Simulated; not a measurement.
A run on NbP2 that went wrong

The input below was meant for crystalline NbP2, with PBEsol, plane waves and PAW.

```yaml
crystal:
  lattice:
    - [4.4440017392, -1.6518649596, 0.0]
    - [4.4440017392, 1.6518649596, 0.0]
    - [-3.6822424675, 0.0, 6.6228937678]
  atoms:
    - { symbol: Nb, position: [4.5258, 0.0, 5.2906] }
    - { symbol: Nb, position: [0.68, 0.0, 1.3323] }
    - { symbol: P, position: [1.9891, 0.0, 5.9707] }
    - { symbol: P, position: [3.2166, 0.0, 0.6522] }
    - { symbol: P, position: [-0.7591, 0.0, 3.4862] }
    - { symbol: P, position: [5.9648, 0.0, 3.1367] }
basis:
  ecutwfc: 420
kpoints:
  mp_grid: { grid: [6, 6, 4] }
hamiltonian:
  xc: pbesol
scf:
  occupations: { method: gaussian, width: 0.1 }
  max_iter: 82
output:
  forces: true
  stress: true
  eigenvalues: true
```

Command:

```bash
dft run input.yaml --threads 1 --pin off --max-ram 2560MiB --backend cpu --events-out ev --progress --plain --runs-dir out
```

From the log (HF is the Harris–Foulkes energy, dr2 the density residual in eV):

```text
Pseudopotential: P, paw, valence charge 5, recommended cutoff 420 eV (normal)
Crystal: 6 atoms, lattice volume = 97.236 Å³
Basis set: ecut = 420 eV, 1899 PW (Γ), exchange–correlation on 64×64×108 points (8 copies of the dense FFT grid, shifted against one another)
Bands: 29, of which v1, the nominal top of the filled ones, is band 23 counted from 1 (22 counted from 0)
Symmetry: 1 space group operations
Space group: P1 (ITA 1), of the structure as read, at distance tolerance 4.6e-5 Å
k-points: 76 of 144 (time reversal used)
PAW frozen core: Nb, regenerated for the run's functional, and the local potential with it (the file was generated under x = pbe(κ = 0.804, μ = 0.2195), c = pbe(β = 0.0667))
PAW frozen core: P, regenerated for the run's functional, and the local potential with it (the file was generated under x = pbe(κ = 0.804, μ = 0.2195), c = pbe(β = 0.0667))
Initial density: superposition of atomic densities, corrected by the library's trained network
SCF iter   1: HF=-46874.605657 eV  Δρ=5.87e0  dr2=4.31e4
SCF iter   2: HF=-17611.337994 eV  Δρ=2.70e0  dr2=9.71e3
SCF iter   3: HF=-15357.412204 eV  Δρ=1.95e0  dr2=1.26e4
automatic band count: iteration 3 solves 28 bands in place of 29: the levels show a gap, and the empty bands left out lie too high to hold charge; the band table lists the bands solved (type scf.n_extra_bands for more)
SCF iter   4: HF=-11271.829548 eV  Δρ=9.11e-1  dr2=1.55e3
automatic band count: iteration 4 solves 29 bands in place of 28: the levels no longer show a gap clear of their residuals, so the SCF keeps every band
   ...
SCF iter  14: HF=-10943.532915 eV  Δρ=4.48e-5  dr2=2.85e-6
SCF iter  15: HF=-10943.532914 eV  Δρ=1.66e-5  dr2=6.19e-7
SCF iter  16: F=-10943.532914 eV  HF=-10943.532914 eV  Δρ=5.06e-6  dr2=3.46e-8
SCF 1 converged in 16 iterations: F = -10943.532914 eV  dr2 = 3.46e-8
SCF converged after 16 iterations
Free energy (F): -10943.532914 eV
E sigma→0 (E₀):  -10943.525937 eV
Entropy (-TS):   -0.013954 eV (-2.326 meV/atom)
Fermi energy:    12.642635 eV
--- Forces (eV/Å), atoms counted from 1 ---
  atom   1  Nb -3442.58145712  1648.22987437 -1784.60969927
  atom   2  Nb  3442.57458573 -1648.22726707  1784.60874475
  atom   3  P     45.59960477    -1.57253029   -73.69175999
  atom   4  P    -45.59910411     1.57175310    73.69460379
  atom   5  P     44.34026458    -1.79279260   -69.23539017
  atom   6  P    -44.33336443     1.79084708    69.23357289
--- Stress (GPa, compression-positive) ---
     3173.157872   -1463.851003    1392.776497
    -1463.850999     709.223793    -744.549276
     1392.776481    -744.549271    1099.102511
  P = ⅓ Tr σ = 1660.4947 GPa (16604.947 kbar)
```

Task: Which fault does the input hold?
A. Spin-orbit coupling without non-collinear spin
B. An unconverged density accepted at the iteration limit
C. Cartesian positions typed as fractional ones
D. A cutoff far under the potentials' need
E. No spin polarisation on a magnet

Result: C. The positions, taken modulo the cell, no longer form the crystal. The cure is fractional positions.

Fix (which also takes the mesh and iteration limit of the reference run):

```diff
 crystal:
   atoms:
-    - { symbol: Nb, position: [4.5258, 0.0, 5.2906] }
-    - { symbol: Nb, position: [0.68, 0.0, 1.3323] }
-    - { symbol: P, position: [1.9891, 0.0, 5.9707] }
-    - { symbol: P, position: [3.2166, 0.0, 0.6522] }
-    - { symbol: P, position: [-0.7591, 0.0, 3.4862] }
-    - { symbol: P, position: [5.9648, 0.0, 3.1367] }
+    - { symbol: Nb, position: [0.84014981, 0.84014981, 0.79883344] }
+    - { symbol: Nb, position: [0.15985019, 0.15985019, 0.20116656] }
+    - { symbol: P, position: [0.59729157, 0.59729157, 0.90151873] }
+    - { symbol: P, position: [0.40270843, 0.40270843, 0.09848127] }
+    - { symbol: P, position: [0.13267672, 0.13267672, 0.52639047] }
+    - { symbol: P, position: [0.86732328, 0.86732328, 0.47360953] }
 kpoints:
-  mp_grid: { grid: [6, 6, 4] }
+  mp_grid: { grid: [12, 12, 6] }
 scf:
-  max_iter: 82
```

Result of the mended run: a pressure of -5.49 GPa, a largest force of 0.319 eV/Å, no gap. The faulty run's energy lay 169 eV per atom higher.

The mended run took 36 s on 1 thread of Intel(R) Xeon(R) Processor @ 2.70GHz (shared host), peak memory 0.73 GiB.